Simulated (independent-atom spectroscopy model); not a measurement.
Model calculation of the refractive index n = 1 − δ + i β from Henke atomic scattering factors, independent atoms; the tables cover 30 eV to 30 keV.

The intended calculation: Hf₂Al₄C₅, density 6.632 g/cm³, photon energy 22162.9 eV.

Problem. This was typed. What does the program do?

```yaml
formula: Hf2Al4C5
density: 0.6632   # g/cm3
photon_energy: 22162.9   # eV
```

Solution. It runs and returns δ = 2.412e-07, β = 9.320e-09. The density was typed ten times too small, and δ and β scale with it. The sound input gives δ = 2.412e-06 and β = 9.320e-08.
